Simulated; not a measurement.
## SrGaSiH, a database entry at a rescaled volume

```yaml
crystal:
  lattice:
    - [2.09029, 3.62049, 0.00000]
    - [-2.09029, 3.62049, 0.00000]
    - [0.00000, 0.00000, 4.99351]
  atoms:
    - { symbol: Sr, position: [0.00000, 0.00000, 0.00000] }
    - { symbol: Ga, position: [0.66670, 0.66660, 0.54940] }
    - { symbol: H, position: [0.66670, 0.66660, 0.90310] }
    - { symbol: Si, position: [0.33330, 0.33340, 0.44440] }
```

Level: PBE, no spin polarisation; 420 eV; 9×9×7 Γ-centred mesh; fermi-dirac occupations (width 0.1 eV); the program, fixed geometry.

Task: Is the cell too large or too small?

Result: The pressure is 0.3 GPa (compression positive), so with the atoms held at these fractions the cell is close to zero pressure.

Task: What is the formation energy?

Result: -0.42 eV an atom against the elements' usual phases (free molecules for gases, crystals otherwise, with no correction for O₂ or N₂), so it is bound against them; other compounds may still compete. Relaxing would lower it.

Task: Metal or insulator? Give the gap.

Result: The gap is 0.47 eV, indirect (the least direct gap found is 1.16 eV). A semilocal functional usually gives too small a gap.

Task: Describe some of the short contacts.

Result: Ga–H at 1.77 Å: least valence density 0.51 e/Å³ and ELF 0.41 there. Sr–H at 2.46 Å: least valence density 0.15 e/Å³ and ELF 0.10 there, a closed-shell (ionic or weak) contact. Both are smooth PAW fields, read partly inside the augmentation spheres.

Origin: a database entry at a rescaled volume. Caveats: the mesh misses a band edge that the path finds.

Run time: the run behind this (4 atoms in its input) took 57 s on one thread (processor not recorded). The program was a development build.
